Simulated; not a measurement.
# Zn: the effect of target pressure

The system is Zn.

```xyz
2
Lattice="2.6700 0.0000 0.0000 -1.3350 2.3123 0.0000 0.0000 0.0000 4.9660" Properties=species:S:1:pos:R:3 pbc="T T T"
Zn    1.3350    0.7708    3.7245
Zn    0.0000    1.5415    1.2415
```

Alike in all runs:

* Program: an electronic-structure code
* Task: relaxation of cell and atoms
* Functional: PBEsol
* Potentials or basis: built-in PAW
* Cutoff: 420 eV (not typed: the program's choice for these potentials)
* k mesh: 11 × 11 × 6
* Occupations: fermi-dirac, width 0.05 eV
* Spin: no spin polarisation

Each run relaxes the cell or the atoms first.

Task: One run gave: relaxed volume 14.03 Å³/atom. Which target pressure did it use?
A. 20 GPa
B. 10 GPa
C. 2 GPa
D. 0 GPa
E. 5 GPa

Result: D.

```tsv
target pressure	relaxed volume (Å³/atom)
0 GPa	14.03
2 GPa	13.67
5 GPa	13.31
10 GPa	12.80
20 GPa	12.04
30 GPa	11.46
```

Caveats: the plane-wave basis is chosen anew once the cell has moved, so the energies of steps on either side of that aren't comparable; the PAW data sets come from PBE, with cores solved anew for the run's functional, which leaves a small shift of forces and pressure; the volume moved by over 15 % (some runs).

Runs at the PBE level aren't shown here.

Cost: 6 timed runs behind this (PBEsol cell relaxation; inputs of 2 atoms) took 9.5 to 14 s of wall time each (median 10 s), on 2 threads of Arm Neoverse V2. Launch command: `dft run input.yaml --threads 2 --pin off --max-ram 5632MiB --backend cpu --events-out ev --progress --plain --runs-dir out`. The hosts were shared with other jobs. The program was a development build.
